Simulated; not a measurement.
# Run, KP

Input file of the program:

```yaml
crystal:
  lattice:
    - [6.58321859, 0.0, 0.0]
    - [0.0, 6.09302201, 0.0]
    - [0.0, 0.0, 11.43251869]
  atoms:
    - { symbol: P, position: [0.34, 0.158, 0.282] }
    - { symbol: P, position: [0.16, 0.842, 0.782] }
    - { symbol: P, position: [0.84, 0.342, 0.718] }
    - { symbol: P, position: [0.66, 0.658, 0.218] }
    - { symbol: K, position: [0.403, 0.92, 0.036] }
    - { symbol: K, position: [0.097, 0.08, 0.536] }
    - { symbol: K, position: [0.903, 0.58, 0.964] }
    - { symbol: K, position: [0.597, 0.42, 0.464] }
    - { symbol: P, position: [0.428, 0.417, 0.15] }
    - { symbol: P, position: [0.072, 0.583, 0.65] }
    - { symbol: P, position: [0.928, 0.083, 0.85] }
    - { symbol: P, position: [0.572, 0.917, 0.35] }
    - { symbol: K, position: [0.141, 0.652, 0.334] }
    - { symbol: K, position: [0.359, 0.348, 0.834] }
    - { symbol: K, position: [0.641, 0.848, 0.666] }
    - { symbol: K, position: [0.859, 0.152, 0.166] }
  symmetry: { tolerance: 0.0003 }
kpoints:
  mp_grid: { grid: [4, 4, 4], shift: [0, 0, 0] }
magnetization:
  spin_polarized: false
scf:
  occupations: { method: methfessel_paxton, width: 0.1167 }
  lower_state_search: "off"
  max_iter: 200
hamiltonian:
  pseudopotentials: { kind: paw }
  xc: r2scan
basis:
  ecutwfc: 500
  fft_grid_basis: typed
output:
  forces: true
  stress: true
  eigenvalues: true
  bader: true
  populations: true
  elf: true
  write_potential: true
  volumetric_format: npy
  dos:
    e_range: [-12, 8]
    de: 0.05
    projected: { site_lists: { K: [K], P: [P] } }
  write_density: true
checkpoint:
  read: saved_state
```

Run as

```sh
dft run input.yaml --threads 1 --pin off --max-ram 2560MiB --backend cpu --events-out ev --progress --plain --runs-dir out
```

The saved state is an earlier solution for the same cell, perhaps on another mesh. 

Output (shortened):

```
Pseudopotentials: kind: paw
Pseudopotential: P, paw, valence charge 5, recommended cutoff 500 eV (meta_gga), P.paw
Pseudopotential: K, paw, valence charge 9, recommended cutoff 500 eV (meta_gga), K.paw
Functional definition: r2SCAN
  exchange = r2scan_x(k0 = k0, k1 = k1, a1 = a1)
  correlation = r2scan_c
Crystal: 16 atoms, lattice volume = 458.578 Å³
Basis set: ecut = 500 eV, 11659 PW (Γ), exchange–correlation on 200×180×360 points (64 copies of the dense FFT grid, shifted against one another)
Bands: 72, of which v1, the nominal top of the filled ones, is band 56 counted from 1 (55 counted from 0)
Symmetry: 4 space group operations
Space group: P212121 (ITA 19), of the structure as read, at distance tolerance 2.3e-3 Å
k-points: 27 of 64 (time reversal used)
Initial density: read from a saved state, or passed on in memory by an earlier SCF of this step, an earlier step, the calling program or the single point that the run made first
Functional: x = r2scan, c = r2scan; τ floored in thin density (d = 2e-4 eV/Å³)
SCF iter   1: F=—  Δρ=5.63e-4  dr2=2.96e-4  dr2_τ=3.82e-4
SCF iter   2: F=—  S|Δr|=    0.00e0  Δρ=2.98e-4  dr2=7.02e-5  dr2_τ=1.27e-4
SCF iter   3: F=—  S|Δr|=    0.00e0  Δρ=7.91e-5  dr2=8.59e-6  dr2_τ=8.90e-6
SCF iter   4: F=—  S|Δr|=    0.00e0  Δρ=1.28e-5  dr2=8.91e-7  dr2_τ=9.14e-8
SCF iter   5: F=-18421.9483 eV  S|Δr|=    0.00e0  Δρ=3.80e-6  dr2=8.01e-8  dr2_τ=1.03e-8
Free energy (F): -18421.9483 eV
Harris-Foulkes:  -18421.9483 eV  (|F-HF|=3.36e-8)
Internal energy: -18421.9483 eV  (E = F + TS)
E sigma→0 (E₀):  -18421.9483 eV
Fermi energy:    5.6504 eV
--- Per-component energies (eV) ---
  E_band       = -903.5850
  E_kinetic    = 2594.5916
  E_local      = -5331.7390  (includes V_loc(G=0)·N_el)
  E_nonlocal   = 365.4759
  E_hartree    = 1816.3280
  E_xc         = -1540.5238
  E_vxc        = -2013.8152  (∫ρ·V_xc dr)
  E_paw        = -10908.8936  (= ΣΔE_a)
  E_vpaw       = -263.7327  (= ΣTr[D̂ρ^β])
  E_aug_tail   =  0.0000  (compensation charges beyond the density's cutoff)
  E_vtau       = 112.9783  (kinetic-family band-sum trace: ∫τ·v_τ [+ j·A + Jᵃ·Aᵃ] dr)
  E_ewald      = -5414.8913
  E_core_change = -2.2962  (= ΣΔE_core)
  E_smearing   = 0.0000  (= −TS)
--- Stress (GPa, compression-positive) ---
       -0.2066       0.0000       0.0000
        0.0000      -0.3167       0.0000
        0.0000       0.0000      -0.3490
  P = ⅓ Tr σ = -0.2908 GPa (-2.908 kbar)
--- Löwdin populations: 16 sites ---
  site symbol       q [e]
     0      P      5.6042
     1      P      5.6042
     2      P      5.6042
     3      P      5.6042
     4      K      8.2805
     5      K      8.2805
     6      K      8.2805
     7      K      8.2805
     8      P      5.5729
     9      P      5.5729
    10      P      5.5729
    11      P      5.5729
    12      K      8.2910
    13      K      8.2910
    14      K      8.2910
    15      K      8.2910
  spilling = 0.0090 (of n_electrons = 112.0000)
--- Bader charges: 16 sites ---
  site symbol  charge [e]  shift [e]
     0      P     -0.7751     0.0000
     1      P     -0.7751     0.0000
     2      P     -0.7751     0.0000
     3      P     -0.7751     0.0000
     4      K      0.7668     0.0000
     5      K      0.7668     0.0000
     6      K      0.7668     0.0000
     7      K      0.7668     0.0000
     8      P     -0.7622     0.0000
     9      P     -0.7622     0.0000
    10      P     -0.7622     0.0000
    11      P     -0.7622     0.0000
    12      K      0.7705     0.0000
    13      K      0.7705     0.0000
    14      K      0.7705     0.0000
    15      K      0.7705     0.0000
```

Origin: a database entry at a rescaled volume.

(1) What did the run cost?

Answers

(1) Cost: 5.1 min on 1 thread of Arm Neoverse V2, on a shared host, peak memory 1.6 GiB (start from a saved density).
